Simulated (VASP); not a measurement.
# ZrS₂: convergence, Born charge from the Berry-phase polarisation

ZrS₂, P-3m1 (no. 164), 3 atoms in the cell. PBE with D3(BJ), Born charge from Berry-phase polarisation; PAW potentials Zr_sv, S (PBE set). VASP 6.6.1.

Wanted: Born charge by displacement within 0.02 e.

Geometry: relaxed with this functional; Atom moved (from 0): 2.

The series start from k mesh: 6x6x4; Displacement (Å): 0.02; Plane-wave cutoff (eV): 340; SCF threshold (eV): 1e-7; Precision mode: Accurate. Each series keeps the choices made before it, and each single choice may use up half of a tolerance. Times cover all steps of a run.

## k mesh

| k mesh | Born charge by displacement (e) | Time (s) |
|---|---|---|
| 4x4x2 | -3.555 | 107 |
| 6x6x4 | -3.469 | 116 |
| 8x8x4 | -3.461 | 124 |
| 10x10x6 | -3.463 | 150 |
| 12x12x8 (reference) | -3.467 | 197 |

## Displacement (Å)

| Displacement (Å) | Born charge by displacement (e) | Time (s) |
|---|---|---|
| 0.02 | -3.469 | 116 |
| 0.005 | -3.470 | 118 |
| 0.05 | -3.466 | 118 |

## Plane-wave cutoff (eV)

| Plane-wave cutoff (eV) | Born charge by displacement (e) | Time (s) |
|---|---|---|
| 210 | -3.456 | 72 |
| 260 | -3.464 | 93 |
| 300 | -3.466 | 101 |
| 340 | -3.469 | 116 |
| 420 (reference) | -3.471 | 132 |

## SCF threshold (eV)

| SCF threshold (eV) | Born charge by displacement (e) | Time (s) |
|---|---|---|
| 0.0001 | -3.465 | 91 |
| 1e-5 | -3.464 | 92 |
| 1e-6 | -3.464 | 93 |
| 1e-7 | -3.464 | 93 |
| 1e-8 (reference) | -3.465 | 95 |

## Precision mode

| Precision mode | Born charge by displacement (e) | Time (s) |
|---|---|---|
| Accurate | -3.465 | 91 |
| Normal | -3.465 | 88 |
| Single | -3.465 | 91 |

## Question

The rows run from the loosest to the tightest (no order: displacement, precision mode). For each series: choose the loosest value from which every tighter one stays within half of the tolerance; where there is no order, keep the first row unless others stay within half of the tolerance and take at least 30 % less time, and then take the fastest.

## Answer

- k mesh: 6x6x4
- Displacement (Å): 0.02
- Plane-wave cutoff (eV): 260
- SCF threshold (eV): 0.0001
- Precision mode: Accurate

## All choices together

| Input | Born charge by displacement (e) | Time (s) |
|---|---|---|
| program defaults, k mesh 4x4x4 (naive) | no result | 105 |
| chosen settings | -3.465 | 91 |
| reference settings throughout | -3.469 | 238 |

The tolerance is met.

## The input

INCAR.step1:
```
SYSTEM = ZrS2
PREC = Accurate
ENCUT = 260
EDIFF = 1E-8
ISMEAR = 0
SIGMA = 0.02
LREAL = .FALSE.
LASPH = .TRUE.
ALGO = Normal
NELM = 120
LWAVE = .FALSE.
LCHARG = .FALSE.
GGA = PE
IVDW = 12
LEPSILON = .TRUE.
KPAR = 4
```

INCAR.step2, as INCAR.step1 but for:
```
- EDIFF = 1E-8
- LEPSILON = .TRUE.
- KPAR = 4
+ EDIFF = 1E-4
+ LCALCPOL = .TRUE.
+ DIPOL = 0.127 0.213 0.319
+ KPAR = 1
```

KPOINTS.step1:
```
k-points
0
Gamma
  10 10 6
```

KPOINTS.step2:
```
Automatic mesh
0
Gamma
  6 6 4
  0 0 0
```

POSCAR.step1:
```
ZrS2
1.0
    3.6334355184      0.0000000000      0.0000000000
   -1.8167177592      3.1466474620      0.0000000000
    0.0000000000      0.0000000000      5.7162182558
Zr S
1 2
Direct
    0.0000000000      0.0000000000      0.0000000000
    0.3333333333      0.6666666667      0.2556688931
    0.6666666667      0.3333333333      0.7443311069
```

POSCAR.step2:
```
S2Zr
 1.0000000000000000
     3.6334355184390716   -0.0000000000000000   -0.0000000000000000
    -1.8167177592195358    3.1466474619681870   -0.0000000000000000
     0.0000000000000000   -0.0000000000000001    5.7162182557842334
 Zr  S
   1   2
Direct
  0.0000000000000000  0.0000000000000000  0.0000000000000000
  0.3333333332999970  0.6666666667000030  0.2556688931064628
  0.6611622343525722  0.3333333332999970  0.7443311068935371
```

POSCAR.step3:
```
S2Zr
 1.0000000000000000
     3.6334355184390716   -0.0000000000000000   -0.0000000000000000
    -1.8167177592195358    3.1466474619681870   -0.0000000000000000
     0.0000000000000000   -0.0000000000000001    5.7162182557842334
 Zr  S
   1   2
Direct
  0.0000000000000000  0.0000000000000000  0.0000000000000000
  0.3333333332999970  0.6666666667000030  0.2556688931064628
  0.6721710990474338  0.3333333332999970  0.7443311068935371
```

Commands (each step's output is kept before the next begins):
```
cat potpaw_PBE.64/Zr_sv/POTCAR potpaw_PBE.64/S/POTCAR > POTCAR
cp INCAR.step1 INCAR
cp KPOINTS.step1 KPOINTS
cp POSCAR.step1 POSCAR
mpirun -np 4 vasp_std > vasp.out
rm WAVECAR CHG
cp INCAR.step2 INCAR
cp KPOINTS.step2 KPOINTS
cp POSCAR.step2 POSCAR
mpirun -np 4 vasp_std > vasp.out
rm WAVECAR CHG
cp POSCAR.step3 POSCAR
mpirun -np 4 vasp_std > vasp.out
```

Limits: the times include a perturbation run on a fixed dense mesh, made for comparison, which the Berry-phase charge doesn't need; differences of forces, stresses or dipoles magnify SCF noise, so a threshold of 1e-7 eV is safer than a looser one that happens to pass; the cell was relaxed beforehand at a higher cutoff and on a dense mesh; whether these settings would do for relaxing it wasn't tried.

The chosen input took VASP 6.6.1 91 s on 4 cores (Intel Xeon 6975P-C (Granite Rapids)), a shared host.

## An input that fails: a move of 0.00002 Å

VASP's message: VERY BAD NEWS! internal error in subroutine INVGRP: inverse of rotation matrix was not found (increase SYMPREC) 3.

Displacement (Å): 0.02 becomes 2e-5.

Changes against the starting input:
```
(POSCAR.step2)
-  0.6611622343525722  0.3333333332999970  0.7443311068935371
+  0.6666611622676556  0.3333333332999970  0.7443311068935371
```
